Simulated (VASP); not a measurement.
# CaS: relaxation of the cell

CaS, Fm-3m (no. 225), 2 atoms in the cell. RevPBE; PAW potentials Ca_sv_GW, S_GW (PBE set).

What the run is for: choice of potentials; Relaxation passes: 2.

## Input

INCAR.step1:
```
SYSTEM = CaS
  GGA = RE
  ISMEAR = 0
  SIGMA = 0.03
  LWAVE = .False.
  LCHARG = .False.
  NSW = 60
  PREC = Accurate
  LASPH = .True.
  LREAL = .False.
  ALGO = Normal
  EDIFF = 1E-7
  NELM = 120
  GGA_COMPAT = .False.
  IBRION = 2
  ISIF = 3
  EDIFFG = -0.005
  NELMIN = 4
  ENCUT = 500
  EFERMI = MIDGAP
```

INCAR.step3, as INCAR.step1 but for:
```
- NSW = 60
- IBRION = 2
- ISIF = 3
- EDIFFG = -0.005
- NELMIN = 4
+ ISIF = 2
```

KPOINTS:
```
k-points
0
Gamma
  7 7 7
```

POSCAR.step1:
```
CaS
1.0
    0.0000000000      2.8430000000      2.8430000000
    2.8430000000      0.0000000000      2.8430000000
    2.8430000000      2.8430000000      0.0000000000
Ca S
1 1
Direct
    0.0000000000      0.0000000000      0.0000000000
    0.5000000000      0.5000000000      0.5000000000
```

Commands (each step's output is kept before the next begins):
```
cat potpaw_PBE.64/Ca_sv_GW/POTCAR potpaw_PBE.64/S_GW/POTCAR > POTCAR
cp INCAR.step1 INCAR
cp POSCAR.step1 POSCAR
mpirun -np 1 vasp_std > vasp.out
cp CONTCAR POSCAR
mpirun -np 1 vasp_std > vasp.out
cp CONTCAR POSCAR
cp INCAR.step3 INCAR
mpirun -np 1 vasp_std > vasp.out
```

## Result

- Volume (A^3): 47.700
- Pressure left (GPa): -0.01
- Ionic steps: 5
- SCF steps in all: 74

Ionic steps (each pass sets up its plane waves anew for its first cell):

| Pass | Step | Energy (eV) | Volume (A^3/atom) | Pressure (GPa) | SCF steps |
|---|---|---|---|---|---|
| 1 | 1 | -14.76731 | 22.9790 | 2.14 | 14 |
| 1 | 2 | -14.77790 | 24.0151 | -0.41 | 13 |
| 1 | 3 | -14.77836 | 23.8310 | 0.00 | 10 |
| 2 | 4 | -14.78093 | 23.8310 | 0.04 | 15 |
| 2 | 5 | -14.78093 | 23.8502 | -0.01 | 7 |

The volume after each pass is 23.8310, 23.8502 A^3/atom.

VASP 6.6.1 took 44 s on 1 core (Intel Xeon 6975P-C (Granite Rapids)), a shared host.
